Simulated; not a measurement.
# SiC (Cmc2_1): relaxation of cell and ions, by script

What cell does SiC (Cmc2_1) relax to? The task is a relaxation of cell and ions, for SiC (Cmc2_1).

Program: the Python package of the program. Level of theory: DFT PBE, plane waves, PAW. These are calculated values, not measurements.

**What was measured.**

The hexagonal space group P6₃mc covers several stackings of SiC, so each value below belongs to the polytype named.

For 6H at 292 K, polarised infrared reflectance puts the E1(TO) mode at 797.5 cm⁻¹ and the LO mode for E ⊥ c at a wavelength of 10.26 µm [2]. The TO value is a one-oscillator fit to a gray crystal, with reflectance scaled to a 97% maximum; the colour is linked to impurities that should not affect the main band [2].

For E ∥ c, A1(TO) is fitted at 787.8 cm⁻¹; its position is hard to constrain but clearly below that for E ⊥ c [2]. The corresponding A1(LO) is 966.9 cm⁻¹ with one oscillator and 968.9 cm⁻¹ with four [2]. Compiled 6H dielectric constants along c are 10.03 (static) and 6.70 (high-frequency) [3]. Their ratio, about 1.5, matches the squared LO/TO frequency ratio; this is a consistency check rather than independent support, since static constants of SiC are commonly derived from phonon frequencies by this very relation.

The four-oscillator fit adds weak features at 836.0 (broad), 883.7 and 888.5 cm⁻¹; the source suggests that impurities are connected with the strength of the folded modes [2]. A synthetic moissanite gem shows a further weak mode at 970.0 cm⁻¹ for E ⊥ c, which the source finds consistent with zone folding [2].

Hard X-ray photoemission from n-type 4H wafers, through about 10 nm of annealed SiO₂ on the Si face, gives C 1s at 282.7 eV, alike for four annealing atmospheres [6]. For the N₂-annealed sample, Si 1s lies at 1840.5 ± 0.1 eV, and Si 2s at 151.8 and 151.9 ± 0.1 eV with 6 and 4 keV photons [6]. These energies depend on the Fermi level, so splittings compare better with theory than absolute positions.

Compiled 6H bond lengths are 1.886 Å (three bonds) and 1.894 Å (along the stacking axis) [7]. Compiled cyclotron-resonance masses for 6H are 0.66 ± 0.02 (perpendicular) and 1.85 ± 0.03 m₀ (parallel) for holes, and 0.48 ± 0.02 m₀ for electrons (perpendicular) [8].

The compiled 6H indirect gap, 3.02 eV, is labelled room temperature [4] but matches the known low-temperature excitonic gap. Zero-point motion and exciton binding both place such an edge below a static quasiparticle gap.

Raman lines of a natural 6H grain from siliceous breccia include A1(LO) at 963.0 ± 0.3 cm⁻¹, below both infrared results, and E2(TO) at 762.0 and 783.0 ± 0.3 cm⁻¹ [1]. The E2 lines are unusual, lying some 5 cm⁻¹ below their customary positions.

Several compiled values are doubtful. The 4H c axis of 10.053 Å [3] is roughly 0.3% short. The 6H expansion along a, 4.3 × 10⁻⁶ /K [5], is too high for room temperature, where about 3 × 10⁻⁶ /K is usual. The 4H exciton binding energy of 35 meV [9] compares with a usual 20 meV. The 6H "optical phonon energy" of 0.104 eV [10] falls between the zone-centre TO and LO energies and represents neither.

Sources

[1] "Insight into the structural, elastic and electronic properties of a new orthorhombic 6O-SiC polytype" (2020, doi:10.1038/s41598-020-64415-4)
[2] "Optical properties of silicon carbide for astrophysical applications I. New laboratory infrared reflectance spectra and optical constants" (2008, arXiv:0803.1210)
[3] a printed reference work, on basic parameters of silicon carbide polytypes
[4] a printed reference work, on semiconductor band gaps, excitons and lattice parameters
[5] a printed reference work, on material properties of III-nitride semiconductors and SiC
[6] "Effects of nitridation on SiC/SiO$_2$ structures studied by hard X-ray photoelectron spectroscopy" (2019, arXiv:1912.06592)
[7] a printed reference work, on structural, mechanical and thermal properties of silicon carbide polytypes
[8] a printed reference work, on effective masses and transport in group IV semiconductors
[9] a printed reference work, on zinc oxide ultraviolet photodetectors and wide-gap semiconductors
[10] a printed reference work, on MESFET devices and semiconductor material properties

Compared below:

From a printed reference work, textbook, for a bulk crystal of SiC at 300 K: lattice constant a 3.0806 Å; lattice constant c 15.1173 Å.

How close the calculation comes is told below.

## (1) Starting point

The structure is orthorhombic, space group Cmc2_1 (No. 36). Conventional cell: a = 3.078 Å, b = 5.335 Å, c = 15.122 Å, α = 90.00°, β = 90.00°, γ = 90.00°. Si (site symmetry m) has 4 C at 1.87 to 1.91 Å in its first shell of neighbours. Si (site symmetry m) is surrounded by 4 C at 1.87 to 1.92 Å. C (site symmetry m) has 4 Si at 1.87 to 1.92 Å in its first shell of neighbours. Around C (site symmetry m) lie 4 Si at 1.87 to 1.91 Å.

No structure file is read: the coordinates are typed or built in the script.

## (2) Script

File vcrelax_sic.py:

```python
"""Relax cell and ions of SiC."""

import warnings

import dft as az
from ase import Atoms
from ase.io import write
from ase.neighborlist import neighbor_list
import matplotlib.pyplot as plt
import numpy as np

def edges_and_angles(cell):
    cell = np.asarray(cell)
    a, b, c = np.linalg.norm(cell, axis=1)
    cosines = cell[1] @ cell[2] / (b * c), cell[0] @ cell[2] / (a * c), cell[0] @ cell[1] / (a * b)
    return (a, b, c, *np.degrees(np.arccos(cosines)))

warnings.simplefilter("ignore", az.DeckWarning)

lattice = az.Lattice.of(
    (1.5389, -2.6675, 0.0),
    (1.5389, 2.6675, 0.0),
    (0.0, 0.0, 15.1219),
)
sites = [
    ("Si", (0.1673, 0.8327, 0.858)),
    ("Si", (0.8327, 0.1673, 0.358)),
    ("Si", (0.5007, 0.4993, 0.5241)),
    ("Si", (0.4993, 0.5007, 0.0241)),
    ("Si", (0.8357, 0.1643, 0.69124)),
    ("Si", (0.1643, 0.8357, 0.19124)),
    ("C", (0.496, 0.504, 0.6503)),
    ("C", (0.504, 0.496, 0.1503)),
    ("C", (0.16, 0.84, 0.9817)),
    ("C", (0.84, 0.16, 0.4817)),
    ("C", (0.829, 0.171, 0.8168)),
    ("C", (0.171, 0.829, 0.3168)),
]
crystal = az.Crystal(lattice=lattice)
for symbol, position in sites:
    crystal = crystal.atom(symbol, position)

# every cell quantity that the symmetry leaves free
calc = (
    crystal.calculation()
    .kpoints(12, 12, 2, center="gamma")
    .occupations("Fixed")
    .basis(450)
    .functional(az.Functional.PBE)
    .scf(tolerance=1e-09)
    .relax(cell=True)
)
steps = []


def collect(event):
    if event["event"] == "relax_step":
        steps.append(event["data"])


out = calc.session().plan().execute(on_event=collect)
summary = out.report
for s in steps:
    flag = "" if s["accepted"] else "  (rejected)"
    print("step %2d  E = %.5f eV  largest force component = %.4f eV/A%s" % (s["step"], s["lagrangian_ev"], s["allowed_force_max_ev_ang"], flag))

first, last = steps[0], steps[-1]
symbols = [site.symbol for site in out.lattice.sites]
print(f"energy gained {first['lagrangian_ev'] - last['lagrangian_ev']:.4f} eV in {len(steps) - 1} steps")
for label, vectors in (("before", first["cell_ang"]), ("after", out.lattice.cell_ang)):
    print(label, "a b c (A) {:.4f} {:.4f} {:.4f}  angles {:.2f} {:.2f} {:.2f}".format(*edges_and_angles(vectors)), f" V = {abs(np.linalg.det(vectors)):.3f} A^3")
print("final stress xx yy zz (GPa, compression positive):", np.round(np.diag(summary["stress_gpa"]), 3) + 0.0)

print("atom   start x y z (A)              end x y z (A)")
for symbol, a, b in zip(symbols, first["positions_ang"], last["positions_ang"]):
    print(f"{symbol:3s}", " ".join(f"{v:8.4f}" for v in a), "  ", " ".join(f"{v:8.4f}" for v in b))

final = Atoms(symbols, positions=last["positions_ang"], cell=out.lattice.cell_ang, pbc=True)
i, j, d = neighbor_list("ijd", final, 4.5)
print("neighbours within 1.2 times the shortest distance of each atom (A)")
for atom in range(len(final)):
    near = [m for m in np.argsort(d) if i[m] == atom]
    shell = [m for m in near if d[m] < 1.2 * d[near[0]]]
    print(f"{symbols[atom]}{atom} ({len(shell)}):", ", ".join(f"{symbols[j[m]]} {d[m]:.3f}" for m in shell))

relaxed = Atoms(symbols, positions=[site.position_ang for site in out.lattice.sites], cell=out.lattice.cell_ang, pbc=True)
write("relaxed.vasp", relaxed, format="vasp")

fig, (top, bottom) = plt.subplots(2, 1, sharex=True, figsize=(4.5, 4))
top.plot([s["lagrangian_ev"] - last["lagrangian_ev"] for s in steps], "o-")
top.set_ylabel("E - E(final) (eV)")
bottom.semilogy([max(s["allowed_force_max_ev_ang"], 1e-6) for s in steps], "s-")
bottom.set(xlabel="step", ylabel="largest force (eV/A)")
fig.tight_layout()
fig.savefig("relax.png", dpi=100)

n_atoms = len(summary["lattice"]["sites"])
print("F =", round(summary["free_energy_ev"], 4), "eV for", n_atoms, "atoms")
print("E(sigma -> 0) =", round(summary["energy_sigma0_ev"], 4), "eV, TS =", round(summary["entropy_ts_ev"], 5), "eV")
print("closed by", summary["closed_by"], "after", summary["n_iterations"], "iterations")
```

## (3) The input behind the calls

The engine receives this input:

```yaml
crystal:
  lattice:
    - [1.5389, -2.6675, 0.0]
    - [1.5389, 2.6675, 0.0]
    - [0.0, 0.0, 15.1219]
  atoms:
    - { symbol: Si, position: [0.1673, 0.8327, 0.858] }
    - { symbol: Si, position: [0.8327, 0.1673, 0.358] }
    - { symbol: Si, position: [0.5007, 0.4993, 0.5241] }
    - { symbol: Si, position: [0.4993, 0.5007, 0.0241] }
    - { symbol: Si, position: [0.8357, 0.1643, 0.69124] }
    - { symbol: Si, position: [0.1643, 0.8357, 0.19124] }
    - { symbol: C, position: [0.496, 0.504, 0.6503] }
    - { symbol: C, position: [0.504, 0.496, 0.1503] }
    - { symbol: C, position: [0.16, 0.84, 0.9817] }
    - { symbol: C, position: [0.84, 0.16, 0.4817] }
    - { symbol: C, position: [0.829, 0.171, 0.8168] }
    - { symbol: C, position: [0.171, 0.829, 0.3168] }
basis:
  ecutwfc: 450.0
kpoints:
  mp_grid:
    grid: [12, 12, 2]
    shift: [0.0, 0.0, 0.0]
hamiltonian:
  xc: pbe
scf:
  convergence:
    dr2_threshold: 1.0e-09
  occupations:
    method: fixed
relax:
  cell: {}
```

## (4) The run

On the command line:

```sh
$ python vcrelax_sic.py
```

Log:

```text
step  1  E = -5322.89714 eV  largest force component = 0.6524 eV/A
step  2  E = -5322.95409 eV  largest force component = 0.3732 eV/A
step  3  E = -5322.98220 eV  largest force component = 0.0643 eV/A
step  4  E = -5322.98239 eV  largest force component = 0.0183 eV/A
step  5  E = -5322.98241 eV  largest force component = 0.0002 eV/A
step  6  E = -5322.98337 eV  largest force component = 0.0002 eV/A
energy gained 0.0862 eV in 5 steps
before a b c (A) 3.0796 3.0796 15.1219  angles 90.00 90.00 120.04  V = 124.151 A^3
after a b c (A) 3.0949 3.0949 15.1862  angles 90.00 90.00 120.00  V = 125.973 A^3
final stress xx yy zz (GPa, compression positive): [0.019 0.017 0.016]
atom   start x y z (A)              end x y z (A)
Si    1.5389   1.7750  12.9746      1.5475   1.7869  13.0253
Si    1.5389  -1.7750   5.4136      1.5475  -1.7869   5.4322
Si    1.5389  -0.0037   7.9254      1.5475  -0.0000   7.9649
Si    1.5389   0.0037   0.3644      1.5475   0.0000   0.3718
Si    1.5389  -1.7910  10.4529      1.5475  -1.7869  10.4969
Si    1.5389   1.7910   2.8919      1.5475   1.7869   2.9038
C     1.5389   0.0213   9.8338      1.5475  -0.0000   9.8685
C     1.5389  -0.0213   2.2728      1.5475   0.0000   2.2754
C     1.5389   1.8139  14.8452      1.5475   1.7869  14.9234
C     1.5389  -1.8139   7.2842      1.5475  -1.7869   7.3303
C     1.5389  -1.7552  12.3516      1.5475  -1.7869  12.3951
C     1.5389   1.7552   4.7906      1.5475   1.7869   4.8020
neighbours within 1.2 times the shortest distance of each atom (A)
Si0 (4): C 1.895, C 1.895, C 1.895, C 1.898
Si1 (4): C 1.895, C 1.895, C 1.895, C 1.898
Si2 (4): C 1.896, C 1.896, C 1.896, C 1.904
Si3 (4): C 1.896, C 1.896, C 1.896, C 1.904
Si4 (4): C 1.894, C 1.894, C 1.894, C 1.898
Si5 (4): C 1.894, C 1.894, C 1.894, C 1.898
C6 (4): Si 1.894, Si 1.894, Si 1.894, Si 1.904
C7 (4): Si 1.894, Si 1.894, Si 1.894, Si 1.904
C8 (4): Si 1.896, Si 1.896, Si 1.896, Si 1.898
C9 (4): Si 1.896, Si 1.896, Si 1.896, Si 1.898
C10 (4): Si 1.895, Si 1.895, Si 1.895, Si 1.898
C11 (4): Si 1.895, Si 1.895, Si 1.895, Si 1.898
F = -5322.9834 eV for 12 atoms
E(sigma -> 0) = -5322.9834 eV, TS = 0.0 eV
closed by deck_thresholds after 5 iterations
```

It took 3.1 min on 1 thread of Arm Neoverse V2, shared host; peak memory 0.71 GiB.

relaxed.vasp, as written:

```text
Si C
 1.0000000000000000
     1.5474515523458174   -2.6802818982092895    0.0000000000000000
     1.5474515523458174    2.6802818982092895    0.0000000000000000
     0.0000000000000000    0.0000000000000000   15.1862037833560812
 Si  C
   6   6
Cartesian
  1.5474515523458174  1.7868523528465572 13.0252899976436876
  1.5474515523458174 -1.7868523528465572  5.4321881059656461
  1.5474515523458174 -0.0000024640962804  7.9649158403068947
  1.5474515523458174  0.0000024640962804  0.3718139486288542
  1.5474515523458174 -1.7868670070497370 10.4969074230057640
  1.5474515523458174  1.7868670070497370  2.9038055313277247
  1.5474515523458174 -0.0000202076746249  9.8685319635498505
  1.5474515523458174  0.0000202076746249  2.2754300718718126
  1.5474515523458174  1.7868566910953456 14.9233921089262331
  1.5474515523458174 -1.7868566910953456  7.3302902172481925
  1.5474515523458174 -1.7868591661202933 12.3951022434334330
  1.5474515523458174  1.7868591661202933  4.8020003517553960
```

## (5) The run's own record

The report of the run holds:

```tsv
item	value
SCF cycles in all	46
k-points solved	86
plane waves	2753
bands	36
valence electrons	48
free energy (eV)	-5322.98337
Fermi level (eV)	9.342
lowest empty less highest filled level on the mesh, by band count (eV)	2.031
pressure (GPa; positive when compressed)	0.02
```

## (6) How the relaxation went

Relaxation path:

| step | energy from step 1 (eV/cell) | largest force component (eV/Å) | pressure (GPa) | volume (Å³) |
| --- | --- | --- | --- | --- |
| 1 | 0.0000 | 0.6524 | 3.38 | 124.15 |
| 2 | -0.0569 | 0.3732 | 1.52 | 125.15 |
| 3 | -0.0851 | 0.0643 | -0.02 | 125.99 |
| 4 | -0.0852 | 0.0183 | 0.01 | 125.97 |
| 5 | -0.0853 | 0.0002 | 0.00 | 125.97 |
| 6 | -0.0862 | 0.0002 | 0.02 | 125.97 |

Step 1 is the start. Step 6 repeats the geometry before it on a plane-wave basis chosen anew for that cell, so its energy need not be comparable with the rows above.

Lengths and angles in the start's conventional setting:

|  | before | after | change |
| --- | --- | --- | --- |
| a (Å) | 3.078 | 3.095 | +0.6 % |
| b (Å) | 5.335 | 5.361 | +0.5 % |
| c (Å) | 15.122 | 15.186 | +0.4 % |
| volume (Å³/atom) | 10.35 | 10.50 | +1.5 % |
| shortest distance (Å) | 1.866 | 1.894 | +1.5 % |
| space group (0.01 Å) | Cmc2_1 | P6_3mc | changed |

## (7) Results

```
                                         quantity                                                                        value
                                      free energy                                            -5322.9834 eV (-443.5819 eV/atom)
                          moves of the relaxation                                                                            4
energy gained (ahead of the last change of basis)                                                                 7.1 meV/atom
                     last largest force component                                                                  0.0002 eV/Å
                        relaxed conventional cell  a = 3.095 Å, b = 3.095 Å, c = 15.186 Å, α = 90.00°, β = 90.00°, γ = 120.00°
                           space group at the end                                                                       P6_3mc
```

A measured lattice constant a of SiC is 3.0806 Å (300 K; a printed reference work, textbook); the calculated 3.095 Å misses it by +0.5 %. A measured lattice constant c of SiC is 15.1173 Å (300 K; a printed reference work, textbook); the calculated 15.186 Å misses it by +0.5 %. That is the cell relaxed with PBE, without thermal expansion or zero-point motion. The volume grew by 1.5 % over 4 moves, and within 0.02 Å the space group became P6_3mc. What to keep in mind:
- Energies along a relaxation are free energies. Rows at an unchanged volume are solved on a plane-wave basis chosen afresh for that cell, so the energy jumps there and such rows are no steps of the walk.
- Edges and angles that the script prints are those of the cell as typed, here a primitive one.
- The cell relaxed to the group P6_3mc; tensors and edges are in the axes of the typed cell.
